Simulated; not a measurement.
## InBi single point

input.yaml

```yaml
crystal:
  lattice:
    - [4.928785, 0.0, 0.0]
    - [0.0, 4.928785, 0.0]
    - [0.0, 0.0, 4.81021]
  atoms:
    - { symbol: In, position: [0.0, 0.0, 0.0] }
    - { symbol: In, position: [0.5, 0.5, 0.0] }
    - { symbol: Bi, position: [0.0, 0.5, 0.3918] }
    - { symbol: Bi, position: [0.5, 0.0, 0.6082] }
  symmetry: { tolerance: 0.0003 }
kpoints:
  mp_grid: { grid: [2, 2, 3], shift: [0, 0, 0] }
magnetization:
  spin_polarized: false
scf:
  occupations: { method: fermi_dirac }
hamiltonian:
  pseudopotentials: { kind: paw }
  xc: hse06
basis:
  ecutwfc: 420
  fft_grid_basis: typed
output:
  forces: true
  stress: true
  eigenvalues: true
  bader: true
  populations: true
  elf: true
  write_potential: true
  volumetric_format: npy
  dos:
    e_range: [-12, 8]
    de: 0.05
    projected: { site_lists: { Bi: [Bi], In: [In] } }
    method: { smearing: { sigma: 0.1, scheme: gaussian } }
```

Excerpt of what it printed:

```
Free energy (F): -36004.1599 eV
Frozen-core exchange: fock
Harris-Foulkes:  -36004.1599 eV  (|F-HF|=2.55e-10)
Internal energy: -36004.1351 eV  (E = F + TS)
E sigma→0 (E₀):  -36004.1475 eV
Entropy (-TS):   -0.0248 eV (-6.203 meV/atom)
Fermi energy:    10.6812 eV
--- Per-component energies (eV) ---
  E_band       = -325.6959
  E_kinetic    = 1086.9750
  E_local      = -5111.4664  (includes V_loc(G=0)·N_el)
  E_nonlocal   = 1854.9235
  E_hartree    = 1805.3465
  E_xc         = -585.0378
  E_vxc        = -389.1145  (∫ρ·V_xc dr)
  E_exx        = -134.1360  (= α·E_x^exact, valence–valence)
  E_paw        = -29666.6571  (= ΣΔE_a)
  E_vpaw       = -1109.4347  (= ΣTr[D̂ρ^β])
  E_aug_tail   = -0.0008  (compensation charges beyond the density's cutoff)
  E_ewald      = -5255.4074
  E_core_change = 1.3254  (= ΣΔE_core)
  E_smearing   = -0.0248  (= −TS)
--- Forces (eV/Å), atoms counted from 1 ---
  atom   1  In     0.0000     0.0000     0.0000
  atom   2  In     0.0000     0.0000     0.0000
  atom   3  Bi     0.0000     0.0000    -0.3264
  atom   4  Bi     0.0000     0.0000     0.3264
--- Stress (GPa, compression-positive) ---
        2.5155       0.0000       0.0000
        0.0000       2.5155       0.0000
        0.0000       0.0000      -3.0533
  P = ⅓ Tr σ = 0.6593 GPa (6.593 kbar)
--- Bader charges: 4 sites ---
  site symbol  charge [e]  shift [e]
     0     In      0.3050     0.0000
     1     In      0.3050     0.0000
     2     Bi     -0.3050     0.0000
     3     Bi     -0.3050     0.0000
```

Total energies depend on the potentials used, so only differences within one code and one set of settings carry meaning.

Origin: a database entry at a rescaled volume. Caveats: the exchange threshold is loose for a stress; the SCF threshold is loose for a stress; hybrid functional on a coarse k mesh.

Run time: the run behind this (4 atoms in its input) took 27 s (wall time) on 2 threads (processor not recorded). The program was a development build.
